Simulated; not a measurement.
**SiC: checks on the settings of a gradient run**

More tests of how the quadrupolar parameters of SiC respond to changes of cell, atoms or settings. The cell is a computed entry of the Materials Project. Its positions were relaxed in an earlier run. Planned: a check of dispersion.

Method: DFT, PBE, plane-wave PAW, default files, scalar-relativistic, as far as a step names no other.

**What is known from experiment.**

The hexagonal space group P6₃mc covers several stackings of SiC, so each value below belongs to the polytype named.

For 6H at 292 K, polarised infrared reflectance puts the E1(TO) mode at 797.5 cm⁻¹ and the LO mode for E ⊥ c at a wavelength of 10.26 µm [2]. The TO value is a one-oscillator fit to a gray crystal, with reflectance scaled to a 97% maximum; the colour is linked to impurities that should not affect the main band [2].

For E ∥ c, A1(TO) is fitted at 787.8 cm⁻¹; its position is hard to constrain but clearly below that for E ⊥ c [2]. The corresponding A1(LO) is 966.9 cm⁻¹ with one oscillator and 968.9 cm⁻¹ with four [2]. Compiled 6H dielectric constants along c are 10.03 (static) and 6.70 (high-frequency) [3]. Their ratio, about 1.5, matches the squared LO/TO frequency ratio; this is a consistency check rather than independent support, since static constants of SiC are commonly derived from phonon frequencies by this very relation.

The four-oscillator fit adds weak features at 836.0 (broad), 883.7 and 888.5 cm⁻¹; the source suggests that impurities are connected with the strength of the folded modes [2]. A synthetic moissanite gem shows a further weak mode at 970.0 cm⁻¹ for E ⊥ c, which the source finds consistent with zone folding [2].

Hard X-ray photoemission from n-type 4H wafers, through about 10 nm of annealed SiO₂ on the Si face, gives C 1s at 282.7 eV, alike for four annealing atmospheres [6]. For the N₂-annealed sample, Si 1s lies at 1840.5 ± 0.1 eV, and Si 2s at 151.8 and 151.9 ± 0.1 eV with 6 and 4 keV photons [6]. These energies depend on the Fermi level, so splittings compare better with theory than absolute positions.

Compiled 6H bond lengths are 1.886 Å (three bonds) and 1.894 Å (along the stacking axis) [7]. Compiled cyclotron-resonance masses for 6H are 0.66 ± 0.02 (perpendicular) and 1.85 ± 0.03 m₀ (parallel) for holes, and 0.48 ± 0.02 m₀ for electrons (perpendicular) [8].

The compiled 6H indirect gap, 3.02 eV, is labelled room temperature [4] but matches the known low-temperature excitonic gap. Zero-point motion and exciton binding both place such an edge below a static quasiparticle gap.

Raman lines of a natural 6H grain from siliceous breccia include A1(LO) at 963.0 ± 0.3 cm⁻¹, below both infrared results, and E2(TO) at 762.0 and 783.0 ± 0.3 cm⁻¹ [1]. The E2 lines are unusual, lying some 5 cm⁻¹ below their customary positions.

Several compiled values are doubtful. The 4H c axis of 10.053 Å [3] is roughly 0.3% short. The 6H expansion along a, 4.3 × 10⁻⁶ /K [5], is too high for room temperature, where about 3 × 10⁻⁶ /K is usual. The 4H exciton binding energy of 35 meV [9] compares with a usual 20 meV. The 6H "optical phonon energy" of 0.104 eV [10] falls between the zone-centre TO and LO energies and represents neither.

Sources

[1] "Insight into the structural, elastic and electronic properties of a new orthorhombic 6O-SiC polytype" (2020, doi:10.1038/s41598-020-64415-4)
[2] "Optical properties of silicon carbide for astrophysical applications I. New laboratory infrared reflectance spectra and optical constants" (2008, arXiv:0803.1210)
[3] a printed reference work, on basic parameters of silicon carbide polytypes
[4] a printed reference work, on semiconductor band gaps, excitons and lattice parameters
[5] a printed reference work, on material properties of III-nitride semiconductors and SiC
[6] "Effects of nitridation on SiC/SiO$_2$ structures studied by hard X-ray photoelectron spectroscopy" (2019, arXiv:1912.06592)
[7] a printed reference work, on structural, mechanical and thermal properties of silicon carbide polytypes
[8] a printed reference work, on effective masses and transport in group IV semiconductors
[9] a printed reference work, on zinc oxide ultraviolet photodetectors and wide-gap semiconductors
[10] a printed reference work, on MESFET devices and semiconductor material properties

The runs below aren't set against these values.

### Step 1. Starting point

Symmetry: P6_3mc, No. 186, hexagonal system. Conventional cell: a = 3.074 Å, b = 3.074 Å, c = 5.045 Å, α = 90.00°, β = 90.00°, γ = 120.00°. Around Si (site symmetry 3m) lie 4 C at 1.88 to 1.90 Å. C (site symmetry 3m) has 4 Si at 1.88 to 1.90 Å as nearest neighbours.

Coordinates:

```
CELL_PARAMETERS angstrom
3.07351 0.00000 0.00000
-1.53676 2.66174 0.00000
0.00000 0.00000 5.04525
ATOMIC_POSITIONS crystal
Si 0.33333 0.66667 0.49960
Si 0.66667 0.33333 0.99960
C 0.33333 0.66667 0.87540
C 0.66667 0.33333 0.37540
```

The earlier run gave: gap on the mesh 2.43 eV, largest force 0.002 eV/Å, pressure 3.9 GPa.

The printed gradients, by site:

| site | atoms | first shell | V_zz (10²¹ V/m²) | η | C_Q (MHz) |
| --- | --- | --- | --- | --- | --- |
| Si | 1, 2 | 4 C at 1.88–1.90 Å | 0.32 | 0.00 | – |
| C | 3, 4 | 4 Si at 1.88–1.90 Å | 0.20 | 0.00 | – |

Conventions: |V_zz| ≥ |V_yy| ≥ |V_xx|, η = (V_xx − V_yy)/V_zz, C_Q = eQV_zz/h. Nuclear quadrupole moments: year-2017 set (Pyykkö). A dash under C_Q marks elements without a common quadrupolar isotope.

### Step 2. A check on settings: hamiltonian.dispersion = d4

input.yaml

```yaml
crystal:
  lattice:
    - [3.0735139282, 0.0, 0.0]
    - [-1.5367569641, 2.6617411407, 0.0]
    - [0.0, 0.0, 5.04524771]
  atoms:
    - { symbol: Si, position: [0.3333333333, 0.6666666667, 0.4996024] }
    - { symbol: Si, position: [0.6666666667, 0.3333333333, 0.9996024] }
    - { symbol: C, position: [0.3333333333, 0.6666666667, 0.8753976] }
    - { symbol: C, position: [0.6666666667, 0.3333333333, 0.3753976] }
kpoints:
  mp_grid: { grid: [10, 10, 6] }
scf:
  occupations: { method: fermi_dirac, width: 0.02 }
hamiltonian:
  xc: pbe
  pseudopotentials: { kind: paw }
  dispersion: d4
output:
  forces: true
  stress: true
  populations: true
  efg: { contact_densities: true }
```

Run with:

```sh
$ dft run input.yaml --threads 1 --pin off --max-ram 2560MiB --backend cpu --events-out ev --progress --plain --runs-dir out
```

Standard output:

```text
Warning: RAYON_NUM_THREADS=1 ignored (pool sized by the plan → 1); use --threads N
Engine: dft, x86_64-unknown-linux-gnu
Pseudopotentials: kind: paw
Pseudopotential: Si, paw, valence charge 4, recommended cutoff 420 eV (normal), Si.paw
Pseudopotential: C, paw, valence charge 4, recommended cutoff 420 eV (normal), C.paw
Functional definition: PBE
  parameter kappa = 0.804
  parameter beta = 0.06672455060314922
  exchange = pbe_x(kappa = kappa, mu = beta*pi^2/3)
  correlation = pbe_c(beta = beta)
Crystal: 4 atoms, lattice volume = 41.275 Å³
Basis set: ecut = 420 eV, 785 PW (Γ), exchange–correlation on 48×48×72 points (8 copies of the dense FFT grid, shifted against one another)
Bands: 12, of which v1, the nominal top of the filled ones, is band 8 counted from 1 (7 counted from 0)
Symmetry: 12 space group operations
Space group: P63mc (ITA 186), of the structure as read, at distance tolerance 3.5e-5 Å
k-points: 56 of 600 (time reversal used)
Non-local potential: Si, projectors of the file, l = 0: 2, l = 1: 2, l = 2: 2
Non-local potential: C, projectors of the file, l = 0: 2, l = 1: 2, l = 2: 1
PAW form: soft (Blöchl's): semilocal exchange-correlation on the pseudo side does not see the compensation charge
PAW one-centre angular grid: Si, 110 points (default); XC on 64 Gauss nodes
PAW one-centre angular grid: C, 110 points (default); XC on 64 Gauss nodes
Initial density: superposition of atomic densities (neutral atoms: chi_scale 0, normalization atom), corrected by the library's trained network
Initial wavefunctions: pseudopotential atomic-orbital guess
Functional: x = pbe(κ = 0.804, μ = 0.2195149727645171), c = pbe(β = 0.06672455060314922)
SCF iter   1: F=—  HF=-1775.618316 eV  |F-HF|=—  |Δ(HF+E_count)|=         —  Δρ=2.55e-3  dr2=2.83e-3  ethr=1.77e-3  ⟨swp⟩=5.8  Hψ=4622  notcnv=0
preconditioner: auto → none  [insulator: Δε(μ)=2.403 eV  Ē_g=11.926 eV  σ=0.020 eV  W_gap=1.00  n_scr=2 (ndim 8)  ℏωp=23.1 eV  f_vac=0.000  D(μ)=0.00/eV (n_scr^D=0)  ε∞_Penn≈4.8]
SCF iter   2: F=—  HF=-1775.618214 eV  |F-HF|=—  |Δ(HF+E_count)|=   1.02e-4  Δρ=9.14e-4  dr2=2.05e-4  ethr=1.77e-5  ⟨swp⟩=2.3  Hψ=1773  notcnv=0
SCF iter   3: F=—  HF=-1775.618240 eV  |F-HF|=—  |Δ(HF+E_count)|=   2.60e-5  Δρ=3.96e-4  dr2=2.57e-5  ethr=1.28e-6  ⟨swp⟩=2.0  Hψ=1018  notcnv=0
SCF iter   4: F=—  HF=-1775.618299 eV  |F-HF|=—  |Δ(HF+E_count)|=   5.94e-5  Δρ=6.95e-5  dr2=8.88e-7  ethr=1.61e-7  ⟨swp⟩=2.5  Hψ=1098  notcnv=0
iter 5 did not close the SCF: its close was put off for the readings that it lacked (scf_convergence_deferred on its scf_iter line)
SCF iter   5: F=-1775.618301 eV  HF=-1775.618301 eV  |F-HF|=1.25e-8  |Δ(HF+E_count)|=   1.55e-6  Δρ=5.53e-6  dr2=4.94e-9  ethr=5.55e-9  ⟨swp⟩=2.1  Hψ=1105  notcnv=0
SCF iter   6: F=-1775.618301 eV  HF=-1775.618301 eV  |F-HF|=2.09e-10  |Δ(HF+E_count)|=   1.38e-8  Δρ=8.27e-7  dr2=1.60e-10  ethr=3.09e-11  ⟨swp⟩=1.8  Hψ=2121  notcnv=0
SCF 1 converged in 6 iterations: F = -1775.618301 eV  dr2 = 1.60e-10
SCF converged after 6 iterations
Free energy (F): -1775.618301 eV
Harris-Foulkes:  -1775.618301 eV  (|F-HF|=2.09e-10)
Internal energy: -1775.618301 eV  (E = F + TS)
E sigma→0 (E₀):  -1775.618301 eV
Fermi energy:    10.864283 eV
--- Per-component energies (eV) ---
  E_band       = 57.892463
  E_kinetic    = 271.878377
  E_local      = -210.274900  (includes V_loc(G=0)·N_el)
  E_nonlocal   = 103.722893
  E_hartree    = 64.987235
  E_xc         = -211.178889
  E_vxc        = -218.966630  (∫ρ·V_xc dr)
  E_paw        = -1224.189207  (= ΣΔE_a)
  E_vpaw       = -18.441692  (= ΣTr[D̂ρ^β])
  E_aug_tail   = 0.000027  (compensation charges beyond the density's cutoff)
  E_ewald      = -569.245654
  E_disp       = -1.318183  (pairwise vdW)
  E_smearing   = -0.000000  (= −TS)
  E_closure    = 0.000000  (closes the sum)
  Σ components = -1775.618301   (vs F -1775.618301, Δ=0.00e0)
--- Forces (eV/Å), atoms counted from 1 ---
  atom   1  Si     0.00000000    -0.00000000     0.00009050
  atom   2  Si     0.00000000     0.00000000     0.00009050
  atom   3  C      0.00000000    -0.00000000    -0.00009264
  atom   4  C     -0.00000000     0.00000000    -0.00009264
  max |Σ_I F_I| component: 4.28e-6 eV/Å
--- Stress (GPa, compression-positive) ---
       -0.300560       0.000000       0.000000
        0.000000      -0.300560      -0.000000
        0.000000      -0.000000      -0.430160
  P = ⅓ Tr σ = -0.3438 GPa (-3.438 kbar)
--- PAW observables at the nuclei: V_zz in 10²¹ V/m², potentials from the cell's mean, atoms counted from 1 ---
  atom   1  Si V_zz =    +0.315406   η = 0.0000   by run symmetry: allowed
            electrostatic potential = -1362.193231 V   contact ρ = 12807.060054 e/Å³
  atom   2  Si V_zz =    +0.315406   η = 0.0000   by run symmetry: allowed
            electrostatic potential = -1362.193231 V   contact ρ = 12807.060054 e/Å³
  atom   3  C  V_zz =    +0.201500   η = 0.0000   by run symmetry: allowed
            electrostatic potential = -418.730862 V   contact ρ = 866.894189 e/Å³
  atom   4  C  V_zz =    +0.201500   η = 0.0000   by run symmetry: allowed
            electrostatic potential = -418.730862 V   contact ρ = 866.894189 e/Å³
--- Band table (eV; the first three rows and the last of 56) ---
  k-point 0: bands = ["-5.9266", "-2.3533", "0.9491", "8.3444", "8.3444", "9.5480", "9.6606", "9.6606", "14.4803", "15.8731", "16.3436", "16.3436"]
  k-point 1: bands = ["-5.7907", "-2.8981", "1.7143", "8.4203", "8.4203", "8.8108", "9.5577", "9.5577", "14.6062", "16.3888", "16.3888", "16.4167"]
  k-point 2: bands = ["-5.3869", "-3.8582", "3.3213", "7.1500", "8.6349", "8.6349", "9.2891", "9.2891", "14.9779", "16.3233", "16.5909", "16.5909"]
  k-point 55: bands = ["-1.2604", "-1.2604", "1.9620", "1.9620", "4.2258", "4.2258", "7.8740", "7.8740", "14.6086", "14.6086", "15.9181", "15.9181"]
--- Löwdin populations: 4 sites ---
  site symbol       q [e]
     0     Si      2.9236
     1     Si      2.9236
     2      C      4.9973
     3      C      4.9973
  spilling = 0.009888 (of n_electrons = 16.000000)
```

Run time: 5 s. Hardware: 1 thread of AMD EPYC 7R43 (Zen 3), shared host; peak memory 0.47 GiB.

At the end: gap on the mesh 2.43 eV, largest force 0.000 eV/Å, pressure -0.3 GPa.

What changed since step 1 (V_zz in 10²¹ V/m²):

```csv
site,atoms,"V_zz, PBE","V_zz, dispersion d4","η, PBE","η, dispersion d4"
Si,"1, 2",0.32,0.32,0.00,0.00
C,"3, 4",0.20,0.20,0.00,0.00
```

The sizes of the gradients above 0.15 moved by less than 0.1 % at any site. An added dispersion term adds to energy, forces and stress but leaves the density alone.

### Step 3. What came out

```
                                           quantity                                                                value
                                     state (step 1)  gap on the mesh 2.43 eV, largest force 0.002 eV/Å, pressure 3.9 GPa
                   V_zz by site, step 1 (10²¹ V/m²)                                                      Si 0.32, C 0.20
step 2 (hamiltonian.dispersion = d4) against step 1                                          less than 0.1 % at any site
```

**Reading.** The largest gradient sits at Si (4 C at 1.88–1.90 Å).

These are semilocal Kohn-Sham gaps, which aren't the measured quantity. Such gaps usually fall short of the measured ones.
